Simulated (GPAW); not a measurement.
Crystal: NiO.

```xyz
2
Lattice="0.0000 2.0859 2.0859 2.0859 0.0000 2.0859 2.0859 2.0859 0.0000" Properties=species:S:1:pos:R:3 pbc="T T T"
Ni    0.0000    0.0000    0.0000
O     2.0859    2.0859    2.0859
```

* Program: GPAW 26.7.0
* Task: relaxation of cell and atoms
* Functional: PBE
* Dispersion: D3(BJ)
* Potentials or basis: GPAW PAW data sets (gpaw-data 1.2.1)
* Cutoff: 800 eV
* Basis: pw
* k mesh: 11 × 11 × 11
* Occupations: fermi-dirac, width 0.05 eV
* Spin: collinear spin, ferromagnetic start
* Starting moments: [1.0, 0.0] μB

At the start: pressure 6.2 GPa; volume 9.08 Å³/atom.

Question: Where does the relaxation end?

Answer: Over 3 steps the energy falls by 5.9 meV/atom and the volume is 9.34 Å³/atom (+2.9 %); space group Fm-3m (No. 225, to 0.05 Å); moment 1.79 μB per cell.

The path:
```
step  energy change (eV)  largest force (eV/Å)  pressure (GPa)  volume (Å³)
   1              0.0000                0.0000            6.19        18.15
   2             -0.0050                0.0000            4.55        18.29
   3             -0.0117                0.0000            0.06        18.68
```

Final structure:
```cif
data_structure
_symmetry_space_group_name_H-M 'P 1'
_symmetry_Int_Tables_number 1
_cell_length_a 2.9785
_cell_length_b 2.9785
_cell_length_c 2.9785
_cell_angle_alpha 60.000
_cell_angle_beta 60.000
_cell_angle_gamma 60.000
_cell_volume 18.68
loop_
_atom_site_label
_atom_site_type_symbol
_atom_site_fract_x
_atom_site_fract_y
_atom_site_fract_z
_atom_site_occupancy
Ni1 Ni 0.00000 0.00000 0.00000 1
O1 O 0.50000 0.50000 0.50000 1
```

Caveat: each step starts from the last one's moments, so a moment once lost doesn't come back; the stock nickel data set gives pressures a few GPa off other programs; the real-space grid changes only in steps as the cell moves; a cell with one magnetic atom can't hold antiferromagnetic order, which such compounds often take; pairwise dispersion overbinds metals, which lowers pressure and volume.

Cost: the PBE+D3(BJ) cell relaxation behind this (2 atoms in its input) needed 2.5 min on one thread of Arm Neoverse V1. The host was shared, so the time is rough.
